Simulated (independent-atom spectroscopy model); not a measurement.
**Ti₄AlN₃: neutron scattering length density**

Material: Ti₄AlN₃, density 4.775 g/cm³ (from a cell in the Crystallography Open Database). Calculated from tabulated bound coherent scattering lengths (real part) and cross sections, with absorption scaled as 1/v; nuclear scattering only.

Wavelength 6 Å.

- Scattering length density: 1.99 × 10⁻⁶ Å⁻²
- Critical q: 0.0100 Å⁻¹
- Absorption coefficient: 1.12 cm⁻¹
- Incoherent coefficient: 0.143 cm⁻¹
- N × coherent cross section (no crystal structure): 0.447 cm⁻¹
- 1/e length, absorption and incoherent: 7.94 mm
- X-ray scattering length density at Cu Kα (rₑNΣf₁, Henke): 38.3 × 10⁻⁶ Å⁻²
